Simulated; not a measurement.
**NiS2 (Pa-3): equation of state**

One table from this session's results is given with a row withheld; the runs are named, their logs left out.

Computed with an electronic-structure code (DFT r²SCAN, scalar-relativistic, plane waves, PAW, unless a step's input says otherwise).

## Starting point

The structure is orthorhombic, space group Pbca (No. 61). Conventional cell: a = 5.682 Å, b = 5.689 Å, c = 5.701 Å, α = 90.00°, β = 90.00°, γ = 90.00°. Around Ni (site symmetry -1) lie 6 S at 2.40 Å. Around S (site symmetry 1) lie 1 S at 2.08 Å and 3 Ni at 2.40 Å.

As a file:

```
Ni S
1.0
     5.68945    0.00000    0.00000
     0.00000    5.70149    0.00000
     0.00000    0.00000    5.68197
Ni S
4 8
Direct
  0.00000 0.00000 0.00000
  0.50000 0.00000 0.50000
  0.50000 0.50000 0.00000
  0.00000 0.50000 0.50000
  0.39471 0.39335 0.39563
  0.10529 0.60665 0.89563
  0.89471 0.10665 0.60437
  0.60529 0.89335 0.10437
  0.60529 0.60665 0.60437
  0.89471 0.39335 0.10437
  0.10529 0.89335 0.39563
  0.39471 0.10665 0.89563
```

This cell comes from an earlier session at r²SCAN: 15.359 Å³/atom at 0.00 GPa, on a 4×4×4 mesh. The large moments point both ways and cancel.

Volume factors to run: 0.980, 1.020, 0.960, 1.040.

The first run:

The input, input.yaml:

```yaml
crystal:
  lattice:
    - [5.6512636702, 2.801e-07, 0.0]
    - [2.801e-07, 5.6632216286, 0.0]
    - [0.0, 0.0, 5.6438389694]
  atoms:
    - { symbol: Ni, position: [0.0, 0.0, 0.0], spin: 1.44 }
    - { symbol: Ni, position: [0.5, 0.0, 0.5], spin: 1.44 }
    - { symbol: Ni, position: [0.5, 0.5, 0.0], spin: -1.44 }
    - { symbol: Ni, position: [0.0, 0.5, 0.5], spin: -1.44 }
    - { symbol: S, position: [0.3947107175, 0.3933477773, 0.3956338121] }
    - { symbol: S, position: [0.1052892825, 0.6066522227, 0.8956338121] }
    - { symbol: S, position: [0.8947107126, 0.1066522314, 0.604366197] }
    - { symbol: S, position: [0.6052892874, 0.8933477686, 0.104366197] }
    - { symbol: S, position: [0.6052892825, 0.6066522227, 0.6043661879] }
    - { symbol: S, position: [0.8947107175, 0.3933477773, 0.1043661879] }
    - { symbol: S, position: [0.1052892874, 0.8933477686, 0.395633803] }
    - { symbol: S, position: [0.3947107126, 0.1066522314, 0.895633803] }
basis:
  ecutwfc: 500
  ecutrho_ratio: 4
kpoints:
  mp_grid: { grid: [4, 4, 4] }
hamiltonian:
  xc: r2scan
scf:
  occupations: { method: gaussian, width: 0.05 }
output:
  forces: true
  stress: true
  eigenvalues: true
  populations: true
magnetization:
  spin_polarized: true
relax:
  f_tol: 0.01
  max_steps: 40
  cell: { stress_tol: 0.1, fix: [volume] }
```

Started as:

```
$ dft run input.yaml --threads 8 --pin off --max-ram 22528MiB --backend cpu --events-out ev --progress --plain --runs-dir out
```

Among the steps run: Volume × 0.980; Volume × 1.020; Volume × 0.960; Scaling the volume by 1.040.

One of the session's tables, all rows but one given; the rest of the session is left out.

| volume (Å³/atom) | energy (meV/atom) | pressure (GPa) | moment of atom 1 (μB) |
| --- | --- | --- | --- |
| 14.745 | 7.50 | 3.91 | 1.25 |
| 15.052 | 1.88 | 1.90 | 1.29 |
| 15.359 | 0.00 | 0.00 | 1.31 |
| 15.667 | ? | ? | ? |
| 15.974 | 6.55 | -3.32 | 1.35 |

**Question.** Estimate the row for volume (Å³/atom) = 15.667.

Worked estimate for «energy (meV/atom)». A straight line through the neighbours (15.359, 0.00) and (15.974, 6.55) gives 0.00 + (6.55 − 0.00) × (15.667 − 15.359) / (15.974 − 15.359) = 3.28; a parabola fitted to 3 rows on both sides gives 1.56.

**Answer.** energy (meV/atom): 1.67; pressure (GPa): -1.75; moment of atom 1 (μB): 1.33. In «energy (meV/atom)» the line misses by +1.61 and the parabola by -0.11.

volume (Å³/atom), energy (meV/atom) and a bar:
```
    14.75        7.5 ##############################
    15.05        1.9 ########
    15.36        0.0 
    15.67        1.7 #######
    15.97        6.6 ##########################
```

To keep in mind: Warnings in the runs' records: stability check not made.

Time and hardware: 5 of the runs behind this (inputs of 12 atoms) took 1.7 to 2.1 min of wall time each (median 1.8 min), on 8 threads of Arm Neoverse V1. The hosts were shared with other jobs. The program was a development build.
